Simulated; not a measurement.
# BeF2 with Te replacing F: gradients before and after relaxing the atoms

Start: a supercell of BeF2 (space group I-43m) built from an entry of the Crystallography Open Database (COD), with all atoms left at the host's positions.

Space group Cm (No. 8); a = 12.0629, b = 12.0629, c = 8.5297 Å.

```csv
site,Wyckoff,site symmetry,x,y,z
Be1,4b,1,0.3750,0.1250,0.0000
Be2,4b,1,0.3750,0.6250,0.5000
Be3,4b,1,0.1250,0.1250,0.5000
Be4,4b,1,0.6250,0.1250,0.0000
Be9,4b,1,0.2500,0.7500,0.2500
Be10,4b,1,0.2500,0.2500,0.7500
Te,2a,m,0.1454,0.0000,0.5329
F14,2a,m,0.6454,0.0000,0.0329
F15,4b,1,0.5000,0.3546,0.4671
F16,4b,1,0.5000,0.8546,0.9671
F17,2a,m,0.3546,0.0000,0.0329
F18,2a,m,0.8546,0.0000,0.5329
F21,4b,1,0.3392,0.8062,0.1454
F22,4b,1,0.3392,0.3062,0.6454
F23,4b,1,0.3062,0.8392,0.8546
F24,4b,1,0.8062,0.8392,0.3546
F25,4b,1,0.1938,0.1608,0.3546
F26,4b,1,0.6938,0.1608,0.8546
F27,4b,1,0.6608,0.1938,0.1454
F28,4b,1,0.6608,0.6938,0.6454
```

One atom of each set is listed; the run and its k-mesh use a cell of 36 atoms with edges of 8.53, 8.53, 8.53 Å.

Level of theory: DFT, PBE, plane waves and PAW, scalar-relativistic, 420 eV cutoff, Γ-centred 2×2×2 k-points, Fermi–Dirac smearing 0.01 eV, cell charge -1.

The largest force at the start is 26 eV/Å. Relaxing the ions at fixed cell moves them by 1.481 Å at most (atom 13, Te) and 0.503 Å rms.

| site | moved (Å) | first shell before | first shell after | V_zz before (10²¹ V/m²) | η before |
| --- | --- | --- | --- | --- | --- |
| Be3 | 0.426 | 1 Te at 1.55 Å, 3 F at 1.55 Å | 3 F at 1.60–1.61 Å | 0.029 | 0.80 |
| Be9 | 0.214 | 4 F at 1.55 Å | 4 F at 1.55–1.58 Å | -0.14 | 0.53 |
| Te | 1.481 | 2 Be at 1.55 Å, angle 152° | 2 Be at 2.36 Å, angle 103° | -88.1 | 0.08 |
| F14 | 0.483 | 2 Be at 1.55 Å, angle 152° | 2 Be at 1.58 Å, angle 141° | 11.04 | 0.11 |
| F15 | 0.505 | 2 Be at 1.55 Å, angle 152° | 2 Be at 1.55–1.60 Å, angle 130° | 11.97 | 0.16 |
| F17 | 0.640 | 2 Be at 1.55 Å, angle 152° | 2 Be at 1.57 Å, angle 164° | 11.23 | 0.11 |
| F22 | 0.657 | 2 Be at 1.55 Å, angle 152° | 2 Be at 1.56–1.57 Å, angle 145° | 11.02 | 0.11 |
| F25 | 0.186 | 2 Be at 1.55 Å, angle 152° | 2 Be at 1.55–1.61 Å, angle 139° | 10.91 | 0.11 |
| F26 | 0.393 | 2 Be at 1.55 Å, angle 152° | 2 Be at 1.56–1.58 Å, angle 149° | 11.03 | 0.11 |
| F28 | 0.792 | 2 Be at 1.55 Å, angle 152° | 2 Be at 1.55–1.60 Å, angle 140° | 11.78 | 0.28 |

**Question.** How do the gradients change?

**Answer.** 

```
site  V_zz after  η after  change of V_zz
 Be3       -0.38     0.29               –
 Be9       -0.14     0.93            0.00
  Te       -22.2     0.33               –
 F14       10.54     0.21           -0.50
 F15        9.01     0.41           -2.96
 F17       12.56     0.03           +1.33
 F22       11.10     0.16           +0.08
 F25       10.63     0.20           -0.28
 F26       11.14     0.14           +0.11
 F28       10.14     0.32           -1.64
```

The largest change of V_zz along a kept axis is on F15, from 11.97 to 9.01. The whole tensor moves most on Te, by 102.86 along its most changed direction. In per cent, |V_zz| changes by -25 to +12 on F (all sites that start above 0.5, bar those whose gradient vanishes or changes sign or whose main axis turns by over 40°). Where |V_zz| stays above 0.1 and the axes keep their order, η moves most on Be9, from 0.53 to 0.93. On F15, F28, F22 V_xx and V_yy change places (or their axes turn by over 50°), so the two values of η hide a larger change. On Te, Be3, Be10, Be2, Be4 (not all in the table) the largest principal value lies along another axis in the second run, so the two V_zz can't be compared directly. The table leaves out 10 of the 20 sites, with |V_zz| up to 12.32; their tensors move by 2.84 at most along any direction. The statements above cover all sites. The host's own positions weren't relaxed first, so part of the change far from the defect can be the host's relaxation.

The defect repeats with the cell of 36 atoms, so it feels its images: sites between two images don't show the values beside a lone defect, and zeros or small values of η there can come from the images' arrangement. Be and F carry a gradient in the pure host already, so the values there aren't the defect's effect alone. A uniform background compensates the cell's charge. Without spin–orbit coupling the gradients at and beside Te can be off by some per cent, at some sites by more.
Before: The cell keeps the host's lattice, where the PBE pressure is 11 GPa (in a charged cell this depends on the convention for the mean potential). The neighbours have not yet relaxed around the defect (largest force 26 eV/Å), so the values at and beside it are those of a strained start, not of the defect in a real crystal.
After: The relaxation keeps the site symmetry m of the start, so the impurity can move only within its mirror plane; a start off the site could end lower.

Of two timed runs behind this (inputs of 36 atoms), the shorter took 49 s of wall time and the longer 7.8 min, on one thread of Arm Neoverse V2. Launch command: `dft run input.yaml --threads 1 --pin off --max-ram 3072MiB --backend cpu --events-out ev --progress --plain --runs-dir out`. The machines were shared with other jobs. The program was a development build.
